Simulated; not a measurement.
**LaRuSi (LaSiRu-type): a single-point run**

The task is a single-point run on LaRuSi (LaSiRu-type). The structure is shown as the input types it.

Method: DFT r2SCAN, scalar-relativistic, plane waves, PAW.

1 further run of the same task is left out (set aside as unsound or not needed).

## Step 1: The system as given

Symmetry: P4/nmm, No. 129, tetragonal system. The conventional cell has a = 4.245 Å, b = 4.245 Å, c = 7.189 Å, α = 90.00°, β = 90.00°, γ = 90.00°. La (site symmetry 4mm) has 4 Ru at 3.10 Å and 5 Si at 3.19 to 3.42 Å as nearest neighbours. Si (site symmetry 4mm) has 4 Ru at 2.42 Å and 5 La at 3.19 to 3.42 Å as nearest neighbours. Ru (site symmetry -4m2) is surrounded by 4 Si at 2.42 Å.

As a file:

```
CELL_PARAMETERS angstrom
4.24514 0.00000 0.00000
0.00000 4.24514 0.00000
0.00000 0.00000 7.18936
ATOMIC_POSITIONS crystal
La 0.50000 0.00000 0.68615
La 0.00000 0.50000 0.31385
Si 0.50000 0.00000 0.16238
Si 0.00000 0.50000 0.83762
Ru 0.00000 0.00000 0.00000
Ru 0.50000 0.50000 0.00000
```

## Step 2: The calculation

File input.yaml:

```yaml
crystal:
  lattice:
    - [4.245144573, 0.0, 0.0]
    - [0.0, 4.245144573, 0.0]
    - [0.0, 0.0, 7.1893583325]
  atoms:
    - { symbol: La, position: [0.5, 0.0, 0.6861505987] }
    - { symbol: La, position: [0.0, 0.5, 0.3138494013] }
    - { symbol: Si, position: [0.5, 0.0, 0.1623831113] }
    - { symbol: Si, position: [0.0, 0.5, 0.8376168887] }
    - { symbol: Ru, position: [0.0, 0.0, 0.0] }
    - { symbol: Ru, position: [0.5, 0.5, 0.0] }
basis:
  ecutwfc: 500
  ecutrho_ratio: 4
kpoints:
  mp_grid: { grid: [1, 1, 1] }
hamiltonian:
  xc: r2scan
scf:
  occupations: { method: gaussian, width: 0.05 }
  max_iter: 75
output:
  forces: true
  stress: true
```

The run is started by

```console
$ dft run input.yaml --threads 4 --pin off --max-ram 8192MiB --backend cpu --events-out ev --progress --plain --runs-dir out
```

The program printed:

```text
Warning: RAYON_NUM_THREADS=4 ignored (pool sized by the plan → 4); use --threads N
Engine: dft, aarch64-unknown-linux-gnu
Pseudopotentials: kind: paw
Pseudopotential: La, paw, valence charge 11, recommended cutoff 500 eV (meta_gga), La.paw
Pseudopotential: Si, paw, valence charge 4, recommended cutoff 500 eV (meta_gga), Si.paw
Pseudopotential: Ru, paw, valence charge 16, recommended cutoff 500 eV (meta_gga), Ru.paw
Functional definition: r2SCAN
  parameter k0 = 0.174
  parameter k1 = 0.065
  parameter a1 = 4.9479
  exchange = r2scan_x(k0 = k0, k1 = k1, a1 = a1)
  correlation = r2scan_c
Crystal: 6 atoms, lattice volume = 129.561 Å³
Basis set: ecut = 500 eV, 3291 PW (Γ), exchange–correlation on 128×128×216 points (64 copies of the dense FFT grid, shifted against one another)
Bands: 37, of which v1, the nominal top of the filled ones, is band 31 counted from 1 (30 counted from 0)
Symmetry: 16 space group operations
Space group: P4/nmm (ITA 129), of the structure as read, at distance tolerance 5.1e-5 Å
k-points: 1
Non-local potential: La, projectors of the file, l = 0: 3, l = 1: 2, l = 2: 2, l = 3: 3
Non-local potential: Si, projectors of the file, l = 0: 2, l = 1: 2, l = 2: 2
Non-local potential: Ru, projectors of the file, l = 0: 3, l = 1: 2, l = 2: 2, l = 3: 1
PAW form: soft (Blöchl's): semilocal exchange-correlation on the pseudo side does not see the compensation charge
PAW frozen core: La, regenerated for the run's functional (the file was generated under x = pbe(κ = 0.804, μ = 0.2195149727645171), c = pbe(β = 0.06672455060314922))
PAW frozen core: Si, regenerated for the run's functional (the file was generated under x = pbe(κ = 0.804, μ = 0.2195149727645171), c = pbe(β = 0.06672455060314922))
PAW frozen core: Ru, regenerated for the run's functional (the file was generated under x = pbe(κ = 0.804, μ = 0.2195149727645171), c = pbe(β = 0.06672455060314922))
PAW one-centre angular grid: La, 974 points (default); XC on 160 Gauss nodes
PAW one-centre angular grid: Si, 302 points (default); XC on 160 Gauss nodes
PAW one-centre angular grid: Ru, 590 points (default); XC on 160 Gauss nodes
Initial density: superposition of atomic densities (neutral atoms: chi_scale 0, normalization atom), corrected by the library's trained network
Initial wavefunctions: pseudopotential atomic-orbital guess
Functional: x = r2scan, c = r2scan; τ floored in thin density (d = 2e-4 eV/Å³)
SCF iter   1: F=—  HF=-25589.396337 eV  |F-HF|=—  |Δ(HF+E_count)|=         —  Δρ=3.66e-2  dr2=3.19e0  dr2_τ=1.44e-1  ethr=1.77e-3  ⟨swp⟩=7.0  Hψ=152  notcnv=0
preconditioner: auto → Resta (q_TF=auto, 2.413 Å⁻¹)  ε∞=6.9  [insulator: Δε(μ)=0.379 eV  Ē_g=8.695 eV  σ=0.050 eV  W_gap=1.00  n_scr=36 (ndim 8)  ℏωp=21.1 eV  f_vac=0.000  D(μ)=0.00/eV (n_scr^D=0)  ε∞_Penn≈6.9]
SCF iter   2: F=—  HF=-25589.495294 eV  |F-HF|=—  |Δ(HF+E_count)|=   9.90e-2  Δρ=8.33e-2  dr2=1.72e1  dr2_τ=9.42e-1  ethr=1.77e-3  ⟨swp⟩=5.0  Hψ=71  notcnv=0  defer=1  recentre
SCF iter   3: F=—  HF=-25589.481235 eV  |F-HF|=—  |Δ(HF+E_count)|=   1.41e-2  Δρ=3.25e-2  dr2=2.57e0  dr2_τ=4.11e-2  ethr=1.77e-3  ⟨swp⟩=3.0  Hψ=57  notcnv=0  defer=1
SCF iter   4: F=—  HF=-25589.377229 eV  |F-HF|=—  |Δ(HF+E_count)|=   1.04e-1  Δρ=2.67e-2  dr2=1.57e0  dr2_τ=3.02e-2  ethr=1.77e-3  ⟨swp⟩=3.0  Hψ=49  notcnv=0  defer=1
SCF iter   5: F=—  HF=-25589.299319 eV  |F-HF|=—  |Δ(HF+E_count)|=   7.79e-2  Δρ=2.04e-2  dr2=8.77e-1  dr2_τ=1.81e-2  ethr=1.77e-3  ⟨swp⟩=2.0  Hψ=38  notcnv=0  defer=1
SCF iter   6: F=—  HF=-25589.284763 eV  |F-HF|=—  |Δ(HF+E_count)|=   1.46e-2  Δρ=4.93e-2  dr2=5.96e0  dr2_τ=1.86e-1  ethr=1.41e-3  ⟨swp⟩=3.0  Hψ=58  notcnv=0  defer=1  recentre
SCF iter   7: F=—  HF=-25589.292185 eV  |F-HF|=—  |Δ(HF+E_count)|=   7.42e-3  Δρ=5.39e-2  dr2=6.78e0  dr2_τ=2.19e-1  ethr=1.41e-3  ⟨swp⟩=4.0  Hψ=48  notcnv=0
SCF iter   8: F=—  HF=-25589.223428 eV  |F-HF|=—  |Δ(HF+E_count)|=   6.88e-2  Δρ=3.17e-3  dr2=2.88e-2  dr2_τ=8.81e-4  ethr=1.41e-3  ⟨swp⟩=3.0  Hψ=44  notcnv=0
SCF iter   9: F=—  HF=-25589.223517 eV  |F-HF|=—  |Δ(HF+E_count)|=   8.93e-5  Δρ=5.03e-4  dr2=3.73e-4  dr2_τ=1.20e-5  ethr=4.64e-5  ⟨swp⟩=3.0  Hψ=49  notcnv=0
SCF iter  10: F=—  HF=-25589.223772 eV  |F-HF|=—  |Δ(HF+E_count)|=   2.55e-4  Δρ=3.61e-4  dr2=2.38e-4  dr2_τ=9.84e-6  ethr=6.02e-7  ⟨swp⟩=2.0  Hψ=60  notcnv=0
SCF iter  11: F=—  HF=-25589.223781 eV  |F-HF|=—  |Δ(HF+E_count)|=   9.28e-6  Δρ=8.33e-5  dr2=9.97e-6  dr2_τ=2.03e-7  ethr=3.85e-7  ⟨swp⟩=2.0  Hψ=38  notcnv=0
SCF iter  12: F=—  HF=-25589.223768 eV  |F-HF|=—  |Δ(HF+E_count)|=   1.35e-5  Δρ=5.58e-5  dr2=9.57e-6  dr2_τ=2.94e-7  ethr=1.61e-8  ⟨swp⟩=2.0  Hψ=50  notcnv=0
SCF iter  13: F=-25589.223768 eV  HF=-25589.223768 eV  |F-HF|=1.60e-8  |Δ(HF+E_count)|=   1.07e-8  Δρ=4.48e-6  dr2=4.98e-8  dr2_τ=1.14e-9  ethr=2.09e-10  ⟨swp⟩=4.0  Hψ=148  notcnv=0
SCF 1 converged in 13 iterations: F = -25589.223768 eV  dr2 = 4.98e-8
SCF converged after 13 iterations
Free energy (F): -25589.223768 eV
Harris-Foulkes:  -25589.223768 eV  (|F-HF|=1.60e-8)
Internal energy: -25589.202001 eV  (E = F + TS)
E sigma→0 (E₀):  -25589.212884 eV
Entropy (-TS):   -0.021767 eV (-3.628 meV/atom)
Fermi energy:    13.996059 eV
--- Per-component energies (eV) ---
  E_band       = -433.354105
  E_kinetic    = 1508.898052
  E_local      = -6433.906377  (includes V_loc(G=0)·N_el)
  E_nonlocal   = 922.870527
  E_hartree    = 2529.096475
  E_xc         = -739.965129
  E_vxc        = -960.181607  (∫ρ·V_xc dr)
  E_paw        = -18872.466828  (= ΣΔE_a)
  E_vpaw       = -587.451417  (= ΣTr[D̂ρ^β])
  E_aug_tail   = 0.000181  (compensation charges beyond the density's cutoff)
  E_vtau       = 58.236104  (kinetic-family band-sum trace: ∫τ·v_τ [+ j·A + Jᵃ·Aᵃ] dr)
  E_ewald      = -4503.091149
  E_core_change = -0.637752  (= ΣΔE_core)
  E_smearing   = -0.021767  (= −TS)
  E_closure    = -0.000000  (closes the sum)
  Σ components = -25589.223768   (vs F -25589.223768, Δ=0.00e0)
--- Forces (eV/Å), atoms counted from 1 ---
  atom   1  La    -0.00000000     0.00000000     2.98810409
  atom   2  La    -0.00000000     0.00000000    -2.98810409
  atom   3  Si     0.00000000    -0.00000000     0.46432563
  atom   4  Si     0.00000000     0.00000000    -0.46432563
  atom   5  Ru    -0.00000000    -0.00000000     0.00000000
  atom   6  Ru    -0.00000000     0.00000000     0.00000000
  max |Σ_I F_I| component: 1.65e-24 eV/Å
--- Stress (GPa, compression-positive) ---
        1.851647       0.000000       0.000000
        0.000000       1.851647       0.000000
        0.000000       0.000000      10.231286
  P = ⅓ Tr σ = 4.6449 GPa (46.449 kbar)
```

Run time: 1.4 s. Hardware: 4 threads of Arm Neoverse V2, shared host; peak memory 0.57 GiB.

## Step 3: Checking the result

This run ends as converged. It gives a largest force of 3.0 eV/Å, which is large; a structure far from rest gives such values too, whatever the setting.

Look at the input: kpoints.mp_grid.grid is [1, 1, 1]. The zone is sampled at a single point, which suits only large cells or molecules.

To check: set kpoints.mp_grid.grid to [8, 8, 4].

## Step 4: Second run, to compare

Besides the cure, the input differs in scf.max_iter, kpoints.band_path, scf.n_extra_bands, output requests.

input.yaml: that of step 2 with these lines changed.

```diff
@@ -16,3 +16,9 @@
 kpoints:
-  mp_grid: { grid: [1, 1, 1] }
+  mp_grid: { grid: [8, 8, 4] }
+  band_path:
+    path:
+      - [[0.0, 0.0, 0.0], [0.0, 0.5, 0.0], [0.5, 0.5, 0.0], [0.0, 0.0, 0.0], [0.0, 0.0, 0.5], [0.0, 0.5, 0.5], [0.5, 0.5, 0.5], [0.0, 0.0, 0.5]]
+      - [[0.0, 0.5, 0.0], [0.0, 0.5, 0.5]]
+      - [[0.5, 0.5, 0.0], [0.5, 0.5, 0.5]]
+    npoints: 14
 hamiltonian:
@@ -21,3 +27,3 @@
   occupations: { method: gaussian, width: 0.05 }
-  max_iter: 75
+  n_extra_bands: 26
 output:
@@ -25 +31,10 @@
   stress: true
+  eigenvalues: true
+  populations: true
+  hubbard: { sites: [{ species: La, l: f }] }
+  dos: { projected: true, de: 0.02, nscf_kmesh: { grid: [12, 12, 6] } }
+  bader: true
+  write_density: true
+  write_potential: true
+  elf: true
+  volumetric_format: npy
```

The run is started by

```console
$ dft run input.yaml --threads 4 --pin off --max-ram 8192MiB --backend cpu --events-out ev --progress --plain --runs-dir out
```

From the output:

```text
[...]
Basis set: ecut = 500 eV, 3291 PW (Γ), exchange–correlation on 128×128×216 points (64 copies of the dense FFT grid, shifted against one another)
[...]
k-points: 45 of 256
[...]
SCF iter   1: F=—  HF=-25593.885525 eV  |F-HF|=—  |Δ(HF+E_count)|=         —  Δρ=9.42e-3  dr2=2.61e-1  dr2_τ=5.58e-2  ethr=1.77e-3  ⟨swp⟩=5.3  Hψ=9543  notcnv=0  defer=270
preconditioner: auto → Resta (q_TF=auto, 2.413 Å⁻¹)  ε∞=5.1  [insulator: Δε(μ)=0.058 eV  Ē_g=10.431 eV  σ=0.050 eV  W_gap=0.58  n_scr=36 (ndim 8)  ℏωp=21.1 eV  f_vac=0.000  D(μ)=2.45/eV (n_scr^D=16)  ε∞_Penn≈5.1]
SCF iter   2: F=—  HF=-25593.992703 eV  |F-HF|=—  |Δ(HF+E_count)|=   1.07e-1  Δρ=6.44e-3  dr2=6.01e-2  dr2_τ=1.09e-2  ethr=4.21e-4  ⟨swp⟩=2.9  Hψ=4182  notcnv=0  defer=945
[...]
SCF iter   8: F=—  HF=-25593.987755 eV  |F-HF|=—  |Δ(HF+E_count)|=   3.00e-6  Δρ=9.17e-6  dr2=2.86e-7  dr2_τ=2.70e-9  ethr=4.89e-9  ⟨swp⟩=2.0  Hψ=2604  notcnv=0  defer=945
SCF iter   9: F=-25593.987756 eV  HF=-25593.987756 eV  |F-HF|=7.73e-9  |Δ(HF+E_count)|=   1.78e-7  Δρ=3.21e-6  dr2=2.68e-8  dr2_τ=8.17e-10  ethr=1.61e-10  ⟨swp⟩=14.4  Hψ=19828  notcnv=0
[...]
SCF converged after 9 iterations
Free energy (F): -25593.987756 eV
[...]
E sigma→0 (E₀):  -25593.985997 eV
[...]
Fermi energy:    13.326385 eV
[...]
  P = ⅓ Tr σ = 0.0185 GPa (0.185 kbar)
[...]
```

Wall time 46 s (4 threads of Arm Neoverse V2, shared host); peak memory 1.1 GiB.

Density in a lattice plane of the grid's cell (edges 4.25 and 7.19 Å, at 0.000 of the third edge), which holds La and Si and Ru.

Values in e/Å³, 12 rows by 8 columns:
```
 4.67  1.98  0.35  0.16  0.14  0.16  0.35  1.98
 0.35  0.27  0.23  0.40  0.60  0.40  0.23  0.27
 0.12  0.14  0.48  1.55  1.62  1.55  0.48  0.14
 0.07  0.10  0.65  1.65  1.32  1.65  0.65  0.10
 0.05  0.07  0.27  1.06  1.48  1.06  0.27  0.07
 0.05  0.05  0.07  0.15  0.21  0.15  0.07  0.05
 0.05  0.05  0.07  0.09  0.11  0.09  0.07  0.05
 0.07  0.07  0.12  0.20  0.24  0.20  0.12  0.07
 0.12  0.14  0.23  0.37  0.36  0.37  0.23  0.14
 0.35  0.32  0.38  0.29  0.04  0.29  0.38  0.32
 4.67  2.03  0.55  0.44  0.29  0.44  0.55  2.03
10.04  6.02  0.65  0.29  0.26  0.29  0.65  6.02
```
Columns run along the first of these edges and rows up along the second, over one cell in 8 and 12 even steps from the bottom left corner. Atoms in the plane (fractional): La at (0.50, 0.69), Si at (0.50, 0.16), Ru at (0.00, 0.00).

ELF in the same plane.

Ten even steps from ' ' (0.03) to '@' (0.89):
```
++##**--::::::::::::::--**##
++++==::::..      ..::::==++
::::::::..::------::..::::::
----::..==##%%%%%%##==..::--
--::..--##@@##++##@@##--..::
......++@@%%::  ::%%@@++....
..  ..++@@%%--  --%%@@++..  
..    --%%@@%%##%%@@%%--    
::..  ..==##%%%%%%##==..  ..
::::..    ..::::::..    ..::
::::::..................::::
....::--++****##****++--::..
....::==##%%@@@@@@%%##==::..
..::--++##@@@@@@@@@@##++--::
----==**##%%######%%##**==--
----==**##++--==--++##**==--
::::--++##==::++::==##++--::
++++====****--..--****====++
++##**--==**++++++**==--**##
..++##==::==++++++==::==##++
```
Columns run along the first of these edges and rows up along the second, over one cell in 14 and 20 even steps from the bottom left corner. Atoms in the plane (fractional): La at (0.50, 0.69), Si at (0.50, 0.16), Ru at (0.00, 0.00).

Both are smooth fields of the valence electrons: close to the nuclei they are not physical.

Outside the cores ELF peaks at 0.90 beside Si, off the lines to its neighbours, 1.0 Å from Si.

```tsv
run	ending	energy change	pressure (GPa)	gap (eV)	force (eV/Å)	cycles	time
first try	converged	+794.0 meV/atom	4.6	0.10	2.99	13	1.4 s
second try	converged	0	0.0	0.00	0.00	9	46 s
```

## Step 5: Outcome

| quantity | value |
| --- | --- |
| first try | converged, 13 SCF cycles |
| fault in the input | one k-point |
| second try | converged, 9 SCF cycles |
| energy (zero set by the potentials) | -25593.9878 eV |
| pressure | 0.02 GPa |
| gap on the mesh | none (metal on this mesh) |
| largest force | 0.004 eV/Å |

In words: Both runs converge, but the first lies +794.0 meV/atom from the second; on mending, the pressure goes from 4.6 to 0.0 GPa, the gap on the mesh closes (it was 0.10 eV), the largest force goes from 2.99 to 0.00 eV/Å. The second, on usual settings, is the one to trust of the two, though its own convergence isn't tested here. The largest force in the second run is 0.004 eV/Å, so the atoms are close to their relaxed places. The reference leaves spin out although Ru can carry a moment, so its state need not be the lowest.
